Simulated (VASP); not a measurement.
A calculation with VASP 6.6.1 of FeB (ASE script, Cartesian positions):

run.py

```python
from ase.calculators.vasp import Vasp
from ase.dft.bandgap import bandgap
from ase.io import read

atoms = read('FeB.xyz')
atoms.set_initial_magnetic_moments([3.0, 3.0, 0.0, 0.0])
calc = Vasp(
    directory='calc',
    xc='pbe',
    pp='PBE',
    setups='recommended',
    pp_version='54',
    prec='Accurate',
    encut=520,
    ediff=1e-06,
    ismear=0,
    sigma=0.05,
    lreal=False,
    lasph=True,
    nelm=120,
    algo='Fast',
    isif=2,
    lwave=False,
    lcharg=False,
    ispin=2,
    lorbit=11,
    lmaxmix=4,
    kpts=[10, 10, 9],
    gamma=True,
)
atoms.calc = calc

print('energy (eV):', atoms.get_potential_energy())
print('free energy (eV):', atoms.get_potential_energy(force_consistent=True))
print('forces (eV/A):')
print(atoms.get_forces())
print('stress (eV/A^3, Voigt):', atoms.get_stress())
print('Fermi level (eV):', calc.get_fermi_level())
print('moment (muB):', atoms.get_magnetic_moment())
print('site moments (muB):', atoms.get_magnetic_moments())
gap, top, bottom = bandgap(calc)
print('band gap (eV):', gap, 'from (spin, k, band)', top, 'to', bottom)
```

FeB.xyz

```xyz
4
Lattice="1.4524512200 -3.7918952900 0.0000000000 1.4524512200 3.7918952900 0.0000000000 0.0000000000 0.0000000000 2.9207710200" Properties=species:S:1:pos:R:3 pbc="T T T"
Fe     1.4524512200      2.6864071989      0.7301927550
Fe     1.4524512200     -2.6864071989      2.1905782650
B      1.4524512200      0.5051543187      0.7301927550
B      1.4524512200     -0.5051543187      2.1905782650
```

Potentials or basis: VASP PAW PBE potentials, release 54 (Fe, B).

Launch:

```console
$ python run.py
```

The cell comes from a database or a generator and needn't be the stable form of this composition.

**Question.** Write the same calculation in another form: native input, structure from a POSCAR.

**Answer.** As run:

The input INCAR:

```
  PREC = Accurate
  ENCUT = 520
  EDIFF = 1E-7
  ISMEAR = 0
  SIGMA = 0.05
  LREAL = F
  LASPH = T
  NELM = 120
  ALGO = Normal
  ISIF = 2
  LWAVE = F
  LCHARG = T
  ISPIN = 2
  MAGMOM = 3 3 0 0
  LORBIT = 11
  LMAXMIX = 4
  GGA = PE
  LELF = T
  LVHAR = T
```

The input KPOINTS:

```
Automatic mesh
0
Gamma
  10 10 9
```

Contents of POSCAR:

```
FeB
1.0
    1.4524512200     -3.7918952900      0.0000000000
    1.4524512200      3.7918952900      0.0000000000
    0.0000000000      0.0000000000      2.9207710200
Fe B
2 2
Direct
    0.1457698600      0.8542301400      0.2500000000
    0.8542301400      0.1457698600      0.7500000000
    0.4333902600      0.5666097400      0.2500000000
    0.5666097400      0.4333902600      0.7500000000
```

Potentials or basis: VASP PAW PBE potentials, release 54 (Fe, B).

Command:

```sh
$ cat potpaw_PBE.54/Fe/POTCAR potpaw_PBE.54/B/POTCAR > POTCAR
$ mpirun -np 1 vasp_std > vasp.out
```

Both were run:

|  | ASE script, Cartesian positions | native input, structure from a POSCAR |
| --- | --- | --- |
| Pressure | 0.5 GPa | 0.5 GPa |
| Largest force | 0.296 eV/Å | 0.297 eV/Å |
| Band gap on the k mesh | none (metal or under the smearing width) | none (metal or under the smearing width) |
| Net moment | 3.03 μB per cell | 3.03 μB per cell |
| Site moments | Fe +1.57; B -0.05 μB | Fe +1.57; B -0.05 μB |
| Valence electrons inside the program's atomic spheres | Fe 7.57; B 1.94 | Fe 7.57; B 1.94 |

Keys that steer only the numerical path or the files written may differ.

Of two timed runs behind this (PBE single point; inputs of 4 atoms), the shorter needed 4.2 min of wall time and the longer 4.3 min, on one MPI rank of Intel Xeon Platinum 8259CL (Skylake/Cascade Lake). The hosts were shared with other jobs.
